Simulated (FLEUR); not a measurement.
The system is MnPt.

```xyz
2
Lattice="2.8300 0.0000 0.0000 0.0000 2.8300 0.0000 0.0000 0.0000 3.6600" Properties=species:S:1:pos:R:3 pbc="T T T"
Pt    1.4150    1.4150    1.8300
Mn    0.0000    0.0000    0.0000
```

Program: FLEUR MaX-R8.1 (later development tree). Alike in all runs: level PBEsol; potentials or basis all-electron, FLAPW; cell as given; smearing fermi-dirac 0.05 eV. Hardware: 1 thread of Arm Neoverse V1, on a shared host.

**Question.** Order these runs on this cell by their wall time, lowest first.
A. task single point; spin collinear, ferromagnetic start; k mesh 9 × 9 × 7; gmax 15.1 1/bohr; muffin-tin radii Pt 2.4, Mn 2.01 bohr; kmax 4.88 1/bohr
B. task band structure; spin collinear, ferromagnetic start; k mesh 9 × 9 × 7; gmax 14.7 1/bohr; muffin-tin radii Pt 2.48, Mn 2.07 bohr; kmax 4.73 1/bohr
C. task band structure; spin collinear, ferromagnetic start, SOC; k mesh 7 × 7 × 5; gmax 14.7 1/bohr; muffin-tin radii Pt 2.48, Mn 2.07 bohr; kmax 4.73 1/bohr

**Answer.** B (210 s), A (480 s), C (2500 s).

Not every run made on this cell is shown here.
